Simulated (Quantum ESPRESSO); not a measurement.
Mo2C under changes of volume

One of the cells (12.507 Å³/atom); the others are scaled copies at fixed shape and fractional positions:

```
Mo C
1.0
     3.05605    0.00000    0.00000
    -1.52802    2.64662    0.00000
     0.00000    0.00000    4.63896
Mo C
2 1
Direct
  0.66667 0.33333 0.75023
  0.33333 0.66667 0.24977
  0.00000 0.00000 0.50000
```

The cell comes from a database or a generator and needn't be the stable form of this composition.

| Item | Value |
| --- | --- |
| Program | Quantum ESPRESSO 7.5 |
| Functional | r2SCAN |
| Potentials or basis | SG15 PBE 1.2 |
| Cutoff | 1197 eV |
| Density cutoff | 4789 eV |
| k mesh | 7 × 7 × 4 |
| Occupations | fermi-dirac, width 0.05 eV |
| Spin | no spin polarisation |

```tsv
volume (Å³/atom)	energy over the lowest point (meV/atom)	pressure (GPa)	largest force (eV/Å)
11.757	42.37	20.6	0.804
12.007	16.69	12.5	0.556
12.257	2.97	5.2	0.326
12.507	0.00	-1.3	0.114
12.757	6.70	-7.1	0.082
13.007	22.11	-12.4	0.263
13.257	?	?	?
```

Problem. What does the run at 13.257 Å³/atom give?

Solution. Energy over the lowest point 45.33 meV/atom; pressure -17.2 GPa; largest force 0.431 eV/Å.

Worked out: A Birch-Murnaghan fit of order 3 (a polynomial in V^(-2/3)) to the other rows has its minimum at 12.46 Å³/atom with B0 = V·E''(V) = 315 GPa and B' = 4.3 at fixed shape and positions, which overstates the stiffness. It gives 45.35 meV/atom at 13.257 Å³/atom, against the run's 45.33, and -dE/dV = -17.2 GPa, against -17.2.

Energies are extrapolated to zero smearing.

Caveats: the potentials were made for another functional, which shifts forces and pressure.

Time and hardware: 7 timed runs behind this (r2SCAN single point; inputs of 3 atoms) took 3.3 to 3.7 min of wall time each (median 3.6 min), on 2 MPI ranks of Arm Neoverse V2. Launch command: `OMP_NUM_THREADS=1 mpirun -n 2 pw.x -nk 2 -in pw.in > pw.out`. The hosts were shared, so the times are rough.
